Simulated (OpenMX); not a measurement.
# As (R-3m) in OpenMX: a series of runs

One crystal, As, is run at these levels: LDA; tasks: band structure, single point, equation of state.

Everything below comes from runs of OpenMX 3.8.5. Logs are shortened: lines on timing, memory, paths and dates and some standing lists are left out, and cuts for length are marked.

## Step 1: Starting point

Symmetry: R-3m, No. 166, trigonal system. Conventional cell: a = 3.762 Å, b = 3.762 Å, c = 10.542 Å, α = 90.00°, β = 90.00°, γ = 120.00°. Around As (site symmetry 3m) lie 3 As at 2.51 Å.

## Step 2: Band structure, LDA

File As.dat:

```
System.CurrrentDirectory             ./
System.Name                          As
DATA.PATH                            ./DFT_DATA13
level.of.stdout                      1
level.of.fileout                     0
Species.Number                       1
<Definition.of.Atomic.Species
  As  As7.0-s3p2d2           As_CA13
Definition.of.Atomic.Species>

Atoms.Number                         2
Atoms.SpeciesAndCoordinates.Unit     FRAC
<Atoms.SpeciesAndCoordinates
    1  As    0.2260000000    0.2260000000    0.2260000000   7.500  7.500
    2  As    0.7740000000    0.7740000000    0.7740000000   7.500  7.500
Atoms.SpeciesAndCoordinates>

Atoms.UnitVectors.Unit               Ang
<Atoms.UnitVectors
     1.8807968987    1.0858785957    3.5140619945
    -1.8807968987    1.0858785957    3.5140619945
     0.0000000000   -2.1717571915    3.5140619945
Atoms.UnitVectors>

scf.XcType                           LDA
scf.SpinPolarization                 off
scf.ElectronicTemperature            580.226
scf.energycutoff                     500.0
scf.maxIter                          100
scf.EigenvalueSolver                 band
scf.Kgrid                            9 9 9
scf.Mixing.Type                      rmm-diisk
scf.Init.Mixing.Weight               0.05
scf.Min.Mixing.Weight                0.001
scf.Max.Mixing.Weight                0.3
scf.Mixing.History                   25
scf.Mixing.StartPulay                8
scf.criterion                        1.0e-8
scf.stress.tensor                    on
MD.Type                              nomd
Band.dispersion                      on
Band.Nkpath                          9
<Band.kpath
   17   0.000000  0.000000  0.000000    0.500000  0.000000  0.000000  G L
   13   0.500000  0.000000  0.000000    0.500000  0.230325 -0.230325  L B1
   15   0.769675  0.500000  0.230325    0.500000  0.500000  0.500000  B Z
   15   0.500000  0.500000  0.500000    0.000000  0.000000  0.000000  Z G
   21   0.000000  0.000000  0.000000    0.365162  0.000000 -0.365162  G X
    8   0.634838  0.365162  0.000000    0.500000  0.500000  0.000000  Q F
    6   0.500000  0.500000  0.000000    0.634838  0.634838  0.230325  F P1
   13   0.634838  0.634838  0.230325    0.500000  0.500000  0.500000  P1 Z
   11   0.500000  0.000000  0.000000    0.769675  0.365162  0.365162  L P
Band.kpath>
```

Potentials or basis: OpenMX 2013 LDA set, As7.0-s3p2d2, grid cutoff 500 Ry.

Launch:

```console
> openmx As.dat -nt 1 > As.std
```

As.out:

```text
Required cutoff energy (Ryd) for 3D-grids = 500.0000
      Used cutoff energy (Ryd) for 3D-grids = 503.2720, 503.2720, 503.2720
  Num. of grids of a-, b-, and c-axes = 42, 42, 42

  Num.Grid1.    42
  Num.Grid2.    42
  Num.Grid3.    42

  Cell_Volume =    290.589788798952 (Bohr^3)
  GridVol     =      0.003922224771 (Bohr^3)
  Cell vectors (bohr) of the grid cell (gtv)
    gtv_a =  0.084623589969,  0.048857452446,  0.158109863726
    gtv_b = -0.084623589969,  0.048857452446,  0.158109863726
    gtv_c =  0.000000000000, -0.097714904897,  0.158109863726
    |gtv_a| =  0.185868049019
    |gtv_b| =  0.185868049019
    |gtv_c| =  0.185868049020

***********************************************************

***********************************************************
                  SCF history at MD= 1
***********************************************************

   SCF=   1  NormRD=  1.000000000000  Uele= -33.792538594301
   SCF=   2  NormRD=  0.419701172842  Uele= -33.813619885937
   SCF=   3  NormRD=  0.388483389896  Uele= -33.836084056987
   SCF=   4  NormRD=  0.247498174075  Uele= -33.937300111167
   SCF=   5  NormRD=  0.161373288320  Uele= -33.994296523801
   SCF=   6  NormRD=  0.107166930032  Uele= -34.026513195545
   SCF=   7  NormRD=  0.072159184334  Uele= -34.044786171690
   SCF=   8  NormRD=  0.049083207713  Uele= -34.055181300413
   SCF=   9  NormRD=  0.002462613365  Uele= -34.069537866435
   SCF=  10  NormRD=  0.000481162403  Uele= -34.069167733356
   SCF=  11  NormRD=  0.000032597514  Uele= -34.069054892994
   SCF=  12  NormRD=  0.000001755797  Uele= -34.069009023971
   SCF=  13  NormRD=  0.000000089634  Uele= -34.069011907754
   SCF=  14  NormRD=  0.000000003870  Uele= -34.069011782325
   SCF=  15  NormRD=  0.000000000212  Uele= -34.069011780328

***********************************************************
        Total energy (Hartree) at MD = 1
***********************************************************

  Uele.        -34.069011780328

  Ukin.        203.106111067013
  UH0.       -2000.001613830294
  UH1.           0.003014305212
  Una.        -205.398152602306
  Unl.           1.889858612905
  Uxc0.        -16.882431762517
  Uxc1.        -16.882431762517
  Ucore.      1822.032354302094
  Uhub.          0.000000000000
  Ucs.           0.000000000000
  Uzs.           0.000000000000
  Uzo.           0.000000000000
  Uef.           0.000000000000
  UvdW           0.000000000000
  Utot.       -212.133291670412

  Note:
[... 19 lines left out ...]
  (see also PRB 72, 045121(2005) for the energy contributions)

  Chemical potential (Hartree)      -0.167384643961

***********************************************************
           Eigenvalues (Hartree) of SCF KS-eq.
***********************************************************

   Chemical Potential (Hatree) =  -0.16738464396116
   Number of States            =  30.00000000000005
   Eigenvalues
              Up-spin           Down-spin

   kloop=0
   k1=  -0.44444 k2=  -0.44445 k3=  -0.44444

    1   -1.50309343746940  -1.50309343746940
    2   -1.50309343588517  -1.50309343588517
    3   -1.50143962547777  -1.50143962547777
    4   -1.50143962233085  -1.50143962233085
    5   -1.49970668532065  -1.49970668532065
    6   -1.49891259088593  -1.49891259088593
[... 14 lines left out ...]
   21    0.23176411666977   0.23176411666977
   22    0.29995326548461   0.29995326548461
   [... 16 higher levels ...]

   kloop=1
   k1=  -0.44444 k2=  -0.44445 k3=  -0.33333

    1   -1.50317650329425  -1.50317650329425
    2   -1.50298301089199  -1.50298301089199
    3   -1.50142970944571  -1.50142970944571
    4   -1.50138035926001  -1.50138035926001
    5   -1.49974287392185  -1.49974287392185
    6   -1.49900794908057  -1.49900794908057
[... 14 lines left out ...]
   21    0.25407829817780   0.25407829817780
   22    0.29783163068554   0.29783163068554
   [... 16 higher levels ...]

   [... 362 further k-points ...]

   kloop=364
   k1=   0.00000 k2=  -0.00000 k3=   0.00000

    1   -1.50344106554312  -1.50344106554312
[... 28 lines left out ...]
   sum over m      0.901637020  0.901637020   1.803274041   0.000000000
  s           1    0.009417996  0.009417996   0.018835992   0.000000000
   sum over m      0.009417996  0.009417996   0.018835992   0.000000000
  s           2   -0.002370951 -0.002370951  -0.004741901   0.000000000
   sum over m     -0.002370951 -0.002370951  -0.004741901   0.000000000
   sum over m+mul  0.908684066  0.908684066   1.817368131   0.000000000
  px          0    0.466849691  0.466849691   0.933699382   0.000000000
  py          0    0.466849591  0.466849591   0.933699182   0.000000000
  pz          0    0.516084360  0.516084360   1.032168719   0.000000000
   sum over m      1.449783642  1.449783642   2.899567284   0.000000000
  px          1   -0.008604939 -0.008604939  -0.017209878   0.000000000
  py          1   -0.008604971 -0.008604971  -0.017209942   0.000000000
  pz          1   -0.011856210 -0.011856210  -0.023712420   0.000000000
   sum over m     -0.029066120 -0.029066120  -0.058132239   0.000000000
   sum over m+mul  1.420717522  1.420717522   2.841435044   0.000000000
  d3z^2-r^2   0    0.999866624  0.999866624   1.999733247   0.000000000
  dx^2-y^2    0    0.999890894  0.999890894   1.999781789   0.000000000
  dxy         0    0.999890894  0.999890894   1.999781788   0.000000000
  dxz         0    0.999858518  0.999858518   1.999717036   0.000000000
  dyz         0    0.999858518  0.999858518   1.999717036   0.000000000
   sum over m      4.999365448  4.999365448   9.998730896   0.000000000
  d3z^2-r^2   1    0.022986100  0.022986100   0.045972199   0.000000000
  dx^2-y^2    1    0.031090359  0.031090359   0.062180717   0.000000000
  dxy         1    0.031090381  0.031090381   0.062180763   0.000000000
  dxz         1    0.043033135  0.043033135   0.086066270   0.000000000
  dyz         1    0.043032989  0.043032989   0.086065978   0.000000000
   sum over m      0.171232964  0.171232964   0.342465928   0.000000000
   sum over m+mul  5.170598412  5.170598412  10.341196824   0.000000000

    2   As          Up spin      Down spin     Sum           Diff
            multiple
  s           0    0.901637020  0.901637020   1.803274041   0.000000000
   sum over m      0.901637020  0.901637020   1.803274041   0.000000000
  s           1    0.009417996  0.009417996   0.018835992   0.000000000
   sum over m      0.009417996  0.009417996   0.018835992   0.000000000
  s           2   -0.002370951 -0.002370951  -0.004741901   0.000000000
   sum over m     -0.002370951 -0.002370951  -0.004741901   0.000000000
   sum over m+mul  0.908684066  0.908684066   1.817368131   0.000000000
  px          0    0.466849691  0.466849691   0.933699382   0.000000000
  py          0    0.466849591  0.466849591   0.933699182   0.000000000
  pz          0    0.516084360  0.516084360   1.032168719   0.000000000
   sum over m      1.449783642  1.449783642   2.899567284   0.000000000
  px          1   -0.008604939 -0.008604939  -0.017209878   0.000000000
  py          1   -0.008604971 -0.008604971  -0.017209942   0.000000000
  pz          1   -0.011856210 -0.011856210  -0.023712420   0.000000000
   sum over m     -0.029066120 -0.029066120  -0.058132239   0.000000000
   sum over m+mul  1.420717522  1.420717522   2.841435044   0.000000000
  d3z^2-r^2   0    0.999866624  0.999866624   1.999733247   0.000000000
  dx^2-y^2    0    0.999890894  0.999890894   1.999781789   0.000000000
  dxy         0    0.999890894  0.999890894   1.999781788   0.000000000
  dxz         0    0.999858518  0.999858518   1.999717036   0.000000000
  dyz         0    0.999858518  0.999858518   1.999717036   0.000000000
   sum over m      4.999365448  4.999365448   9.998730896   0.000000000
  d3z^2-r^2   1    0.022986100  0.022986100   0.045972199   0.000000000
  dx^2-y^2    1    0.031090359  0.031090359   0.062180717   0.000000000
  dxy         1    0.031090381  0.031090381   0.062180763   0.000000000
  dxz         1    0.043033135  0.043033135   0.086066270   0.000000000
  dyz         1    0.043032989  0.043032989   0.086065978   0.000000000
   sum over m      0.171232964  0.171232964   0.342465928   0.000000000
   sum over m+mul  5.170598412  5.170598412  10.341196824   0.000000000

***********************************************************
       xyz-coordinates (Ang) and forces (Hartree/Bohr)
***********************************************************

<coordinates.forces
  2
    1    As    -0.00000  -0.00000   2.38253  -0.000000007027  0.000262361008  0.020436185007
    2    As    -0.00000  -0.00000   8.15965   0.000000007027 -0.000262361008 -0.020436185007
coordinates.forces>

***********************************************************
       Fractional coordinates of the final structure
***********************************************************

     1     As     0.22600000000000   0.22600000000000   0.22600000000000
     2     As     0.77400000000000   0.77400000000000   0.77400000000000
```

It took 66 s on 1 thread of Arm Neoverse V2, shared host; peak memory 0.7 GiB.

Results:

```
Free energy             : -5772.4425 eV
Pressure                : 1.5 GPa
Largest force           : 1.051 eV/Å
Band gap along the path : none (metal or under the smearing width)
```

Forces on the atoms (eV/Å):
```
As   0.000  0.013  1.051
As   0.000 -0.013 -1.051
```

Levels at the corners of the path, in eV from the Fermi level:
```
point  band 12  band 13  band 14  band 15  band 16  band 17  band 18  band 19
    Γ    -5.93    -2.41    -2.01    -2.01     1.61     2.94     2.94     7.22
    L   -11.16    -2.85    -2.74    -0.35    -0.30     0.44     1.47     9.60
 B1|B   -10.68    -5.87    -5.31    -1.33     1.29     5.30     5.51     7.14
    Z    -9.94    -1.77    -1.77    -0.76     0.81     0.81     1.99     9.25
    Γ    -5.93    -2.41    -2.01    -2.01     1.61     2.94     2.94     7.22
  X|Q   -10.94    -6.13    -3.49    -3.46     3.29     3.33     5.61     6.33
    F    -9.85    -5.91    -4.13    -4.11     1.51     5.45     7.01     7.22
   P1   -10.20    -6.07    -3.75    -2.98     2.22     3.89     6.34     6.44
  Z|L    -9.94    -1.77    -1.77    -0.76     0.81     0.81     1.99     9.25
    P   -10.20    -6.07    -3.75    -2.98     2.22     3.89     6.34     6.44
```

Caveat: the basis of atomic orbitals isn't converged, which shifts pressures, moduli and gaps; forces of over 1 eV/Å show positions far from the minimum, so gaps and moduli don't describe the material at rest.

[end of part 1 of 2]
